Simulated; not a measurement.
NiI2 (R-3m), DFT, PBE, PAW with the program's default frozen-core files, scalar-relativistic.

Command: `dft run input.yaml --threads 2 --pin off --max-ram 6144MiB --backend cpu --events-out ev --progress --plain --runs-dir out`

```yaml
crystal:
  lattice:
    - [1.9965538732, 1.1527109161, 6.2174333334]
    - [-1.9965538732, 1.1527109161, 6.2174333334]
    - [0.0, -2.3054218323, 6.2174333334]
  atoms:
    - { symbol: Ni, position: [0.0, 0.0, 0.0], spin: 1.3 }
    - { symbol: I, position: [0.25, 0.25, 0.25], spin: 0.2 }
    - { symbol: I, position: [0.75, 0.75, 0.75], spin: 0.2 }
magnetization:
  spin_polarized: true
kpoints:
  mp_grid: { grid: [9, 9, 9] }
scf:
  occupations: { method: fermi_dirac, width: 0.05 }
  lower_state_search: "off"
hamiltonian:
  xc: pbe
  pseudopotentials: { kind: paw }
output:
  eigenvalues: false
  eigenstates:
    nscf_kmesh: { grid: [9, 9, 9] }
    top_band: c3
    magnetocrystalline_anisotropy: {}
```

Output:

```
settings of this run that can trade accuracy for cost: output.eigenvalues: false. Do not mix this run's numbers with those of runs without the same settings; the input reference describes each key
basis.fft_grid_basis auto: the FFT boxes are laid along the combinations [[1, 0, -1], [0, 1, -1], [0, 0, 1]] of the cell's own vectors, 3.993, 3.993 and 6.631 Å long. The dense box has 27×27×45 points. Along the cell's own vectors, as sized, it would have 45×45×45, 2.78 times as many. Of the 12 symmetry operations that the crystal satisfies within crystal.symmetry.tolerance (time reversal apart; o …
Engine: dft
Pseudopotentials: kind: paw
Pseudopotential: Ni, paw, valence charge 18, recommended cutoff 420 eV (normal), Ni.paw
Pseudopotential: I, paw, valence charge 17, recommended cutoff 420 eV (normal), I.paw
Functional definition: PBE
  parameter kappa = 0.804
  parameter beta = 0.06672455060314922
  exchange = pbe_x(kappa = kappa, mu = beta*pi^2/3)
  correlation = pbe_c(beta = beta)
Crystal: 3 atoms, lattice volume = 85.855 Å³
Basis set: ecut = 420 eV, 1683 PW (Γ), FFT grids on a1−a3, a2−a3, a3
Bands: 33, of which v1, the nominal top of the filled ones, is band 26 counted from 1 (25 counted from 0)
Symmetry: 12 space group operations
Space group: R-3m (ITA 166), of the structure as read, at distance tolerance 4.4e-5 Å
Magnetic group: BNS 166.97 (UNI 1327), of the structure as read, at distance tolerance 4.4e-5 Å
k-points: 85 of 729
Non-local potential: Ni, projectors of the file, l = 0: 3, l = 1: 2, l = 2: 3, l = 3: 1
Non-local potential: I, projectors of the file, l = 0: 2, l = 1: 2, l = 2: 2, l = 3: 2
PAW form: soft (Blöchl's): semilocal exchange-correlation on the pseudo side does not see the compensation charge
PAW one-centre angular grid: Ni, 590 points (default); XC on 64 Gauss nodes
PAW one-centre angular grid: I, 590 points (default); XC on 64 Gauss nodes
Initial density: superposition of atomic densities (chi_scale 0.1, normalization cell, long waves kept (reshape's long-wave potential 0.08 eV rms))
Starting moments: Σ|m| = 1.7 μB on 3 of 3 sites
Initial wavefunctions: pseudopotential atomic-orbital guess
Functional: x = pbe(κ = 0.804, μ = 0.2195149727645171), c = pbe(β = 0.06672455060314922)
SCF iter   1: F=—  HF=-20873.006017 eV  |F-HF|=—  |Δ(HF+E_count)|=         —  Δρ=1.71e-1 (↑5.72e-2 ↓1.71e-1)  dr2=4.67e1  dr2_m=2.85e0  M=0.267 μB ∫|m|=0.291 μB  β_m=0.30  ethr=3.10e-3  ⟨swp⟩=7.8  Hψ=25583  notcnv=0  defer=16
preconditioner: auto → Kerker (q_TF=auto, 2.510 Å⁻¹)  [metal: Δε(μ)=0.008 eV  Ē_g=11.066 eV  σ=0.050 eV  W_gap=0.04  n_scr=28 (ndim 8)  ℏωp=19.6 eV  f_vac=0.042  D(μ)=3.49/eV (n_scr^D=28)]
[...]
Mixer restart at iter 20: flushing history
SCF iter  21: F=-20865.780535 eV  HF=-20865.780538 eV  |F-HF|=3.18e-6  |Δ(HF+E_count)|=   3.33e-7  Δρ=5.18e-5 (↑1.19e-5 ↓5.18e-5)  dr2=3.32e-6  dr2_m=3.25e-7  M=1.977 μB ∫|m|=2.044 μB  β_m=1.00  ethr=9.78e-11  ⟨swp⟩=3.0  Hψ=10538  notcnv=0  κ⁻¹=1.0e0(r=1)
SCF iter  22: F=-20865.780537 eV  HF=-20865.780537 eV  |F-HF|=2.55e-11  |Δ(HF+E_count)|=   3.29e-7  Δρ=2.81e-7 (↑2.49e-7 ↓2.81e-7)  dr2=3.06e-10  dr2_m=3.34e-12  M=1.977 μB ∫|m|=2.044 μB  ethr=9.78e-11  ⟨swp⟩=1.3  Hψ=17187  notcnv=0
[...]
Magnetization: 1.9769 μB (26.9884 up, 25.0116 down)
Absolute magnetization: 2.0451 μB (∫|ρ↑−ρ↓|, with the PAW one-centre terms)
Spin contamination: 0.0053 ħ² per cell (⟨S²⟩ above its minimum at these occupations)
Per-site moments (μB) at R_I (Å): [(1.2764070666430514, 1.1469428537371649), (0.22991144279734074, 1.1469428537371649), (0.22991144279734033, 1.146942853737165)]
Free energy (F): -20865.780537 eV
Harris-Foulkes:  -20865.780537 eV  (|F-HF|=2.55e-11)
Internal energy: -20865.776238 eV  (E = F + TS)
E sigma→0 (E₀):  -20865.778388 eV
Entropy (-TS):   -0.004300 eV (-1.433 meV/atom)
Fermi energy:    8.494740 eV
--- Per-component energies (eV) ---
  E_band       = -1145.315500
  E_kinetic    = 656.290814
  E_local      = -8905.391145  (includes V_loc(G=0)·N_el)
  E_nonlocal   = 462.188898
  E_hartree    = 4186.181779
  E_xc         = -337.943880
  E_vxc        = -362.551930  (∫ρ·V_xc dr)
  E_paw        = -11267.997681  (= ΣΔE_a)
  E_vpaw       = -1368.216811  (= ΣTr[D̂ρ^β])
  E_aug_tail   = 0.000482  (compensation charges beyond the density's cutoff)
  E_ewald      = -5659.105504
  E_smearing   = -0.004300  (= −TS)
  E_closure    = 0.000000  (closes the sum)
  Σ components = -20865.780537   (vs F -20865.780537, Δ=0.00e0)
--- Band table (eV; the first three rows and the last of 170) ---
  k-point 0 ↑: bands = ["-95.5576", "-55.9757", "-55.9338", "-55.9338", "-36.5070", "-36.5070", "-36.5069", "-36.5069", "-36.4924", "-36.4924", "-36.4904", "-36.4904", "-36.4881", "-36.4876", "-5.2296", "-4.0428", "3.1618", "4.8901", "4.8901", "6.3156", "6.3156", "6.5657", "7.6114", "7.6114", "8.0198", "8.1716", "8.1716", "11.8678", "12.5652", "14.4401", "14.4401", "16.6802", "16.6802"]
  k-point 1 ↑: bands = ["-95.5576", "-55.9757", "-55.9338", "-55.9338", "-36.5070", "-36.5069", "-36.5068", "-36.5067", "-36.4924", "-36.4924", "-36.4906", "-36.4905", "-36.4880", "-36.4875", "-5.1414", "-4.0153", "3.2947", "4.8313", "4.8960", "6.1606", "6.2734", "6.5060", "7.1261", "7.5245", "7.5306", "8.0756", "8.1678", "12.4127", "13.1059", "14.1140", "14.7698", "16.1668", "16.9060"]
  k-point 2 ↑: bands = ["-95.5576", "-55.9757", "-55.9339", "-55.9338", "-36.5069", "-36.5069", "-36.5063", "-36.5063", "-36.4923", "-36.4923", "-36.4909", "-36.4907", "-36.4877", "-36.4873", "-4.8952", "-3.9524", "3.6572", "4.6755", "4.9056", "5.3097", "6.1893", "6.4070", "6.5688", "6.8653", "7.2506", "7.9219", "8.0277", "12.4237", "13.8031", "15.0562", "15.5279", "15.7355", "16.4395"]
  k-point 84 ↓: bands = ["-93.9670", "-54.4044", "-54.3928", "-54.3928", "-36.4592", "-36.4591", "-36.4591", "-36.4590", "-36.4447", "-36.4446", "-36.4440", "-36.4440", "-36.4387", "-36.4386", "-4.5703", "-4.2458", "4.7756", "5.4984", "6.1394", "6.4688", "6.7515", "7.0102", "7.2215", "7.5890", "7.7791", "9.1187", "9.4266", "13.3373", "13.7542", "14.9825", "15.1604", "16.0398", "16.3412"]
settings of this run that can trade accuracy for cost: output.eigenvalues: false. Do not mix this run's numbers with those of runs without the same settings; the input reference describes each key
Error: eigenstates: no magnetocrystalline anisotropy is made: the bands end 4.1 eV over the Fermi level, and the spin–orbit coupling is known for bands that end 20 eV over it or higher: raise output.eigenstates.top_band. The table stands
```

What is wrong with this input?

Too few bands are carried for what is asked.

Run time: the run behind this (3 atoms in its input) lasted 31 s of wall time on 2 threads of Intel Xeon Platinum 8375C (Ice Lake), with a peak memory of 0.62 GiB. The host was shared, so the time is rough. The program was a development build.
